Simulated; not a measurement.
# Al₂O₃: a line through an energy map

An exercise on one series of results from a longer session: the logs are not shown, and one member is left open.

Program: an electronic-structure code. Level of theory: DFT LDA, scalar-relativistic, plane waves, PAW. These are calculated values, not measurements.

### The structure to begin with

Symmetry: R3m, No. 160, trigonal system. The conventional cell has a = 2.988 Å, b = 2.988 Å, c = 17.153 Å, α = 90.00°, β = 90.00°, γ = 120.00°. Around Al (site symmetry 3m) lie 6 O at 1.95 to 1.97 Å. Al (site symmetry 3m) is surrounded by 5 O at 1.73 to 1.94 Å. O (site symmetry 3m) has 3 Al at 1.73 Å as nearest neighbours. O (site symmetry 3m) is surrounded by 4 Al at 1.91 to 1.97 Å. O (site symmetry 3m) is surrounded by 4 Al at 1.94 to 1.95 Å.

As a file:

```
CELL_PARAMETERS angstrom
1.49417 0.86266 5.71770
-1.49417 0.86266 5.71770
0.00000 -1.72531 5.71770
ATOMIC_POSITIONS crystal
Al 0.80702 0.80702 0.80702
Al 0.30666 0.30666 0.30666
O 0.97186 0.97186 0.97186
O 0.41790 0.41790 0.41790
O 0.19357 0.19357 0.19357
```

It goes back to an entry of the Materials Project, which need not be the stable form.

This cell was relaxed beforehand with the same method: volume 8.84 Å³/atom, gap on the mesh 4.36 eV.

### What is varied

The energy is mapped over a normal mode and a strain (zone-centre modes of the cell shown).

The axes are (1) amplitude of mode 4 (231 cm⁻¹), largest displacement in the unstrained cell: 7 values from −0.173 Å; (2) strain +e along z and -e/2 along x and y: 7 values from −7.00 %.

Nothing else is relaxed (the pattern is fixed in fractional coordinates). Energies count from the relaxed high-symmetry cell. Points are written as (first, second).

The modes come from a phonon run on the reference cell, made beforehand.

Displacement patterns for an amplitude of 1 (Å):

```
atom      x1      y1     z1
 Al1  -0.500   0.866  0.000
 Al2   0.451  -0.781  0.000
  O3   0.423  -0.733  0.000
  O4  -0.141   0.244  0.000
  O5  -0.199   0.345  0.000
```

Set-up of the first run:

The input, input.yaml:

```yaml
crystal:
  lattice:
    - [1.546462099, 0.8928503091, 5.3174620174]
    - [-1.546462099, 0.8928503091, 5.3174620174]
    - [0.0, -1.7857006183, 5.3174620174]
  atoms:
    - { symbol: Al, position: [0.8070175507, 0.7684341609, 0.8456009405] }
    - { symbol: Al, position: [0.3066577902, 0.3414421274, 0.271873453] }
    - { symbol: O, position: [0.9718568122, 1.004507103, 0.9392065214] }
    - { symbol: O, position: [0.4178961341, 0.4070107854, 0.4287814828] }
    - { symbol: O, position: [0.1935706928, 0.1782126689, 0.2089287167] }
basis:
  ecutwfc: 520.0
kpoints:
  mp_grid: { grid: [9, 9, 9] }
hamiltonian:
  xc: lda
scf:
  occupations: { method: gaussian, width: 0.05 }
output:
  forces: true
  stress: true
  eigenvalues: true
```

Launch:

```sh
> dft run input.yaml --threads 1 --pin off --max-ram 2048MiB --backend cpu --events-out ev --progress --plain --runs-dir out
```

Steps of the session up to this table: Point (−0.115 Å, −7.00 %); Point (−0.115 Å, −4.67 %); Grid point (−0.115 Å, −2.33 %); Grid point (−0.115 Å, 0.00 %); Grid point (−0.115 Å, 2.33 %); Point (−0.115 Å, 4.67 %); The run at (−0.115 Å, 7.00 %).

One of the session's tables, all rows but one given; the rest of the session is left out.

```
strain +e along z and -e/2 along x and y (%)  slope (eV per %)  pressure (GPa)  band gap on the k-mesh (eV)  largest force on an atom (eV/Å)
                                       −7.00             −0.11             1.1                         3.88                             0.98
                                       −4.67                 ?               ?                            ?                                ?
                                       −2.33             −0.04            −0.1                         4.16                             0.61
                                        0.00              0.00             0.5                         4.31                             0.62
                                        2.33              0.03             1.8                         4.44                             0.65
                                        4.67              0.07             3.8                         4.55                             0.69
                                        7.00              0.11             6.5                         4.64                             0.73
```

Estimate the missing values for strain +e along z and -e/2 along x and y (%) = −4.67.

Worked estimate for «slope (eV per %)». A straight line through the neighbours (−7.00, −0.11) and (−2.33, −0.04) gives −0.11 + (−0.04 − −0.11) × (−4.67 − −7.00) / (−2.33 − −7.00) = -0.08; a parabola fitted to 3 rows on both sides gives -0.08.

The run gave: slope (eV per %): −0.07; pressure (GPa): 0.1; band gap on the k-mesh (eV): 4.02; largest force on an atom (eV/Å): 0.65. In «slope (eV per %)» the line misses by -0.01 and the parabola by -0.01.

Energies count from the relaxed high-symmetry cell. Slopes come from the forces (and the stress, where the cell changes), not from differences of energies.

**Reading.** The lowest point of the line is at 0.00 %, 0.083 eV from the zero. Energies and slopes round the minimum, fitted together, put the minimum at 0.128 %, with a curvature of about 0.015 eV per %². The highest point computed, at −7.00 %, lies 0.381 eV above the lowest. This is one cut through a surface in two coordinates; the map's lowest point lies off it. With the other coordinates free, the energies away from the reference would be the same or lower.

Caveats from the session: These are semilocal Kohn-Sham gaps, which aren't the measured quantity.

Time and hardware: 9 timed runs behind this (inputs of 5 atoms) took 14 s to 5.6 min of wall time each (median 14 s), on one thread of Intel Xeon 6975P-C (Granite Rapids). For example: LDA single point (7 runs), 14 to 21 s each; LDA cell relaxation, 26 s. The times give a sense of scale, and aren't a controlled comparison. The hosts were shared with other jobs. The program was a development build.
